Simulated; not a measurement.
Crystal: SiO2.

```
Si O
1.0
    -2.47729    2.47729    3.65567
     2.47729   -2.47729    3.65567
     2.47729    2.47729   -3.65567
Si O
2 4
Direct
  0.75000 0.25000 0.50000
  0.00000 0.00000 0.00000
  0.87500 0.02821 0.65321
  0.77821 0.12500 0.15321
  0.97179 0.62500 0.84679
  0.37500 0.22179 0.34679
```

The cell comes from a database or a generator and needn't be the stable form of this composition.

Base run:

```yaml
Program: an electronic-structure code
Functional: PBE0
Potentials_or_basis: built-in PAW
Cutoff: 420 eV
Density_cutoff: 1680 eV
k_mesh: 6 × 6 × 6
Occupations: fixed
Spin: no spin polarisation
```

Its results: band gap on the k mesh 8.48 eV, direct; largest force 0.061 eV/Å.

Problem. The run is repeated on the same cell with these changes: functional from PBE0 to HSE06; level from pbe0 to hse06. What comes out?

Solution. Band gap on the k mesh 7.71 eV, direct; largest force 0.055 eV/Å.

Caveats: the PAW data sets come from PBE, with cores solved anew for the run's functional, which leaves a small shift of forces and pressure.

Not every run made on this cell is shown here.

Wall time of the runs with 6 atoms in the input: PBE0 band structure, 44 s; HSE06 band structure, 46 s. They ran on one NVIDIA H100 GPU, with 2 threads of AMD EPYC 7R13 (Zen 3). This isn't a like-for-like benchmark. The hosts were shared, and the program was a development build.
